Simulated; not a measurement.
**NaCl (Fm-3m): gap, valleys and masses**

```
Na Cl
1.0
     0.00000    2.80095    2.80095
     2.80095    0.00000    2.80095
     2.80095    2.80095    0.00000
Na Cl
1 1
Direct
  0.00000 0.00000 0.00000
  0.50000 0.50000 0.50000
```

Conventional cell: a = 5.602 Å, b = 5.602 Å, c = 5.602 Å, α = 90.00°, β = 90.00°, γ = 90.00°. Na (atom 1) is surrounded by 6 Cl at 2.80 Å. Cl (atom 2) has 6 Na at 2.80 Å as nearest neighbours.

Level of theory, where no other is named: PBEsol, all-electron LAPW, scalar-relativistic. k mesh 8×8×8, fixed occupations, basis error target 1 meV/atom. The cell was relaxed by PAW under this functional.

Extrema are searched on a 12×12×12 mesh and refined by Newton steps; masses come from band slopes 0.005 Å⁻¹ away, 1/m* = (1/ħ²) d²E/dk², negative for holes (the finite step makes the lightest masses up to about 3 % heavy). k is in units of the reciprocal vectors.

(1) Where are the band edges, and is the gap direct?

(2) What are the electron masses at the edge?

(3) Several bands lie at or near the hole edge, or its surface isn't an ellipsoid. What are the masses by direction?

(4) Along the Cartesian direction 010 the conduction slope is 0.09821 eV·Å one step out. What is it four steps out, and what does that say?

(5) What electronic dielectric constant and refractive index follow from the same bands (independent particles)?

(6) What gap does PAW give in the same cell?

(7) Cells strained by ±0.5 % (all lengths, zz alone, equal engineering shears γ in yz, zx, xy; ions relaxed) give deformation potentials. How do the edge levels move, in eV per unit strain against the centre of the top valence set?

## Answers

(1) The valence maximum lies at Gamma (0.000, 0.000, 0.000) and the conduction minimum at Gamma (0.000, 0.000, 0.000), so the Kohn-Sham gap of 5.011 eV is direct.

(2) The principal masses are 0.388, 0.388, 0.388 mₑ. One valley has a density-of-states mass (m₁m₂m₃)^(1/3) = 0.388; the direction-averaged conductivity mass 3/Σ(1/mᵢ) is 0.388 mₑ.

(3) 

| direction | branch from the edge | its level at the point (eV from the edge) | m*/mₑ |
| --- | --- | --- | --- |
| 100 | 1 | 0.000 | -2.68 |
| 100 | 2 | 0.000 | -2.68 |
| 100 | 3 | 0.000 | -0.599 |
| 110 | 1 | 0.000 | -8.1 |
| 110 | 2 | 0.000 | -2.68 |
| 110 | 3 | 0.000 | -0.521 |
| 111 | 1 | 0.000 | -4.84 |
| 111 | 2 | 0.000 | -4.84 |
| 111 | 3 | 0.000 | -0.5 |
| 11-2 | 1 | 0.000 | -5.04 |
| 11-2 | 2 | 0.000 | -3.45 |
| 11-2 | 3 | 0.000 | -0.519 |

(4) 0.3923 eV·Å, 3.995 times the first; a parabola would give 4, so the band is nearly parabolic here.

(5) ε∞ = (2.81, 2.81, 2.81), so n ≈ √ε∞ = 1.68 (mean over directions) well under the gap and the normal reflectivity is ((n − 1)/(n + 1))² = 0.064. Local fields, left out here, lower ε∞ by several per cent.

(6) 5.011 eV, 0 meV from the LAPW value.

(7) 

| point | k | side | bands | level (eV) | d/dlnV | d/dε_zz | d/dγ | split/ε_zz | split/γ |
| --- | --- | --- | --- | --- | --- | --- | --- | --- | --- |
| Gamma | 0.00 0.00 0.00 | valence | 3 | 0.000 | 0.00 | 0.00 | 0.00* | 0.79 | 5.72 |
| Gamma | 0.00 0.00 0.00 | conduction | 1 | 5.011 | -3.75 | -3.75 | 0.00* | – | – |
| X | -0.50 0.00 -0.50 | valence | 2 | -0.629 | 1.01 | 0.30 | 0.00* | 3.24 | 5.75 |
| X | -0.50 0.00 -0.50 | conduction | 1 | 7.469 | -2.66 | -2.77 | 0.00* | – | – |
| X | -0.50 -0.50 0.00 | valence | 2 | -0.629 | 1.01 | 2.44 | 0.00* | 0.00 | 5.75 |
| X | -0.50 -0.50 0.00 | conduction | 1 | 7.469 | -2.66 | -2.44 | 0.00* | – | – |
| L | -0.50 0.00 0.00 | valence | 2 | -0.281 | 0.59 | 0.59 | -1.12 | 1.28 | 3.55 |
| L | -0.50 0.00 0.00 | conduction | 1 | 7.096 | -1.59 | -1.59 | -1.17 | – | – |
| L | -0.50 -0.50 -0.50 | valence | 2 | -0.281 | 0.59 | 0.59 | 3.35 | 1.28 | 0.00 |
| L | -0.50 -0.50 -0.50 | conduction | 1 | 7.096 | -1.59 | -1.59 | 3.51 | – | – |

For the triplet at Γ the single level moves against the pair by 3bε_zz and by 3√3 d (γ/2), so b = 0.26 eV and d = -2.20 eV.

Sets with another level within 0.15 eV are left out, since it mixes in under strain; the reference set stays in any case. Entries marked * vanish by symmetry to first order; what they show is the residue of the finite step. These cells use a basis error target of 0.5 meV/atom.

Known limits: semilocal gaps are low, and what follows the gap (onsets, screening, light masses) shifts with it; without spin-orbit coupling, bands that meet at the valence top are not the light and heavy holes of experiment; the frozen-core PAW files of the compared runs were fitted under PBE, their cores solved anew for this functional.

Time and hardware: 12 timed runs behind this (inputs of 2 atoms) needed 2 to 41 s of wall time each (median 8.1 s), on one thread of Arm Neoverse V1. Among them: PBEsol band structure, 41 s. Launch command: `dft run input.yaml --threads 1 --pin off --max-ram 3072MiB --backend cpu --events-out ev --progress --plain --runs-dir out`. The hosts were shared, and the program was a development build.
